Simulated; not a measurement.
## NbIr: how the axes shrink under pressure

NbIr, P4/mmm, a = 2.861 Å, c = 3.870 Å. The structure is a COD entry; whether it is the stable form wasn't checked. The program: r2SCAN, PAW, 500 eV, Γ-centred 14×14×12 mesh on 2 atoms, Gaussian smearing 0.10 eV; no spin polarisation. Cell and atoms are relaxed at each pressure, and no other structure is tried, so the rows at high pressure may lie past a change of phase. y = 100 ln(c/c0) with c0 = 3.8695 Å, so nearly a change in per cent. The pressures are the targets, met within 0.05 GPa.

```
P (GPa) y  100 ln(a/a0)
   -2.0      ?             ?
    0.0   0.00          0.00
    2.0  -0.21         -0.26
    5.0  -0.51         -0.62
   10.0  -0.99         -1.21
   20.0  -1.86         -2.24
   40.0  -3.23         -4.10
```

Problem. Fit y = c1 P + c2 P² to the other rows, give the linear compressibility along c, and predict the missing y.

Solution. Least squares on the rows shown. y = −0.1052 P + 0.0006111 P². The linear compressibility along c is −c1/100 = 1.05 per TPa, against 1.24 along a from the same fit to the last column (its missing entry is 0.26): the crystal is softer along a at low pressure. At P = -2.0 the fit asked for gives 0.21. The run gave 0.22, so the fit is 0.01 too low, a small miss on the scale of the series.

Spin–orbit coupling is left out, which can shift energies with elements as heavy as these.

Time and hardware: 7 of the runs behind this (inputs of 2 atoms) needed 34 s to 1.8 min of wall time each (median 48 s), on one thread of Arm Neoverse V1 (where recorded). For example: r2SCAN cell relaxation, 1.8 min. Launch command of the longest: `dft run input.yaml --threads 1 --pin off --max-ram 2560MiB --backend cpu --events-out ev --progress --plain --runs-dir out`. Some hosts were shared with other jobs. The program was a development build.
